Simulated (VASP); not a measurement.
Runs of VASP 6.6.1 on Ta2C. It takes space group P-3m1 (No. 164, trigonal). The conventional cell has a = 3.106 Å, b = 3.106 Å, c = 4.946 Å, α = 90.00°, β = 90.00°, γ = 120.00°. Around Ta (site symmetry 3m) lie 3 C at 2.18 Å. Around C (site symmetry -3m) lie 6 Ta at 2.18 Å. 

```tsv
level	cell	k mesh	smearing	mesh quality	gap on the mesh (eV)	pressure (GPa)	largest force (eV/Å)
PBE	kmesh displaced: [6, 6, 4] Gamma-centred	6 × 6 × 4	gaussian 0.1 eV	coarse	none	(a)	1.05
PBEsol	as given	15 × 15 × 8	gaussian 0.1 eV	not flagged	none	-2.6	0.09
PBE	kmesh displaced: [8, 8, 4] Gamma-centred	8 × 8 × 4	gaussian 0.1 eV	not flagged	none	2.4	(c)
PBE	as given	6 × 6 × 4	gaussian 0.1 eV	coarse	none	4.3	(b)
PBE	as given	15 × 15 × 8	gaussian 0.1 eV	not flagged	none	4.4	0.28
PBE	as given	15 × 15 × 8	methfessel-paxton 0.5 eV	not flagged	none	4.4	0.28
```

Alike in all rows: task single point; potentials or basis VASP PAW PBE potentials, release 64 (Ta_pv, C); no spin polarisation; cutoff (eV) 520.

Problem. Estimate the missing entries.

Solution. (a) 2.1; (b) 0.49; (c) 1.06.

Caveats: some runs use coarse meshes; forces of over 1 eV/Å show positions far from the minimum, so gaps and moduli don't describe the material at rest (some runs); the PAW data sets were made with another functional, which shifts forces and pressure a little (some runs).

A k mesh can miss the band edges, and the runs leave out spin-orbit coupling on Ta.

A gap of «none» marks a metal or a gap under the smearing width.

Wall-clock times with 3 atoms in the input: PBE single point (5 runs), 7.5 to 56 s each; PBEsol single point, 58 s. They ran on one MPI rank of Intel Xeon 6975P-C (Granite Rapids). Launch command: `mpirun -np 1 vasp_std > vasp.out`. Each time covers all that its run computed. The hosts were shared with other jobs.
